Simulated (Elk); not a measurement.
Dy: Fourier components of the all-electron density

```yaml
crystal:
  lattice:
    - [3.59030, 0.00000, 0.00000]
    - [-1.79515, 3.10929, 0.00000]
    - [0.00000, 0.00000, 5.64750]
  atoms:
    - { symbol: Dy, position: [0.33333, 0.66667, 0.25000] }
    - { symbol: Dy, position: [0.66667, 0.33333, 0.75000] }
```

Atom numbers follow the list: Dy1, Dy2.

The cell comes from COD entry 9008495, which wasn't checked; take it as a given geometry.

Semilocal functionals without a Hubbard term describe localised f shells poorly; where the shell is localised, the real material differs.

Runs of this kind can end on a higher state of the open shell or of the magnetic order, so this needn't be the ground state of the method.

No spin–orbit coupling, which matters for the heavy atoms here.

These are results of DFT, PBE, all-electron APW+lo, Dirac cores, scalar-relativistic bands in Elk 11.2.3 with local patches, not measurements.

Sampling and basis: a Γ-centred 9×9×5 k mesh, Fermi–Dirac smearing of 0.0544 eV, R·Kmax = 8 on the mean sphere radius, lmax = 10, spin-polarised from start moments Dy1 up, Dy2 up, ending with a cell moment of 9.75 μB; no run of a second program bears this one out, and levels, gaps and moments can depend on Elk's basis and start.

|F| is in electrons for the cell listed above (2 atoms), for atoms at rest (no thermal factor, no anomalous dispersion); h k l refer to that cell's reciprocal vectors, one member of each set of equal d and |F|.

```json
{"h k l": "0 0 1", "count": "2", "d (Å)": "5.6475", "sin θ/λ (1/Å)": "0.089", "F modulus (e)": "0.00"}
{"h k l": "0 1 0", "count": "6", "d (Å)": "3.1093", "sin θ/λ (1/Å)": "0.161", "F modulus (e)": "57.39"}
{"h k l": "0 0 2", "count": "2", "d (Å)": "2.8238", "sin θ/λ (1/Å)": "0.177", "F modulus (e)": "112.56"}
{"h k l": "1 0 1", "count": "12", "d (Å)": "2.7238", "sin θ/λ (1/Å)": "0.184", "F modulus (e)": "96.71"}
{"h k l": "0 1 2", "count": "12", "d (Å)": "2.0904", "sin θ/λ (1/Å)": "0.239", "F modulus (e)": "?"}
{"h k l": "0 0 3", "count": "2", "d (Å)": "1.8825", "sin θ/λ (1/Å)": "0.266", "F modulus (e)": "0.00"}
{"h k l": "2 -1 0", "count": "6", "d (Å)": "1.7951", "sin θ/λ (1/Å)": "0.279", "F modulus (e)": "?"}
{"h k l": "1 -2 -1", "count": "12", "d (Å)": "1.7108", "sin θ/λ (1/Å)": "0.292", "F modulus (e)": "0.00"}
{"h k l": "0 1 -3", "count": "12", "d (Å)": "1.6104", "sin θ/λ (1/Å)": "0.310", "F modulus (e)": "82.02"}
{"h k l": "2 -2 0", "count": "6", "d (Å)": "1.5546", "sin θ/λ (1/Å)": "0.322", "F modulus (e)": "46.63"}
{"h k l": "1 -2 2", "count": "12", "d (Å)": "1.5149", "sin θ/λ (1/Å)": "0.330", "F modulus (e)": "?"}
{"h k l": "0 2 -1", "count": "12", "d (Å)": "1.4989", "sin θ/λ (1/Å)": "0.334", "F modulus (e)": "79.44"}
```

Question: Fill in the row 0 1 2.

Answer: |F| = 52.12 e.

Question: Fill in the row 2 -1 0.

Answer: |F| = 98.90 e.

Question: Fill in the row 1 -2 2.

Answer: |F| = 92.18 e.

Question: What is F(000)?

Answer: The number of electrons in the cell, 132.

Run time: the Elk run behind this (2 atoms in its input) took 3.2 min (wall time) on one thread (processor not recorded).
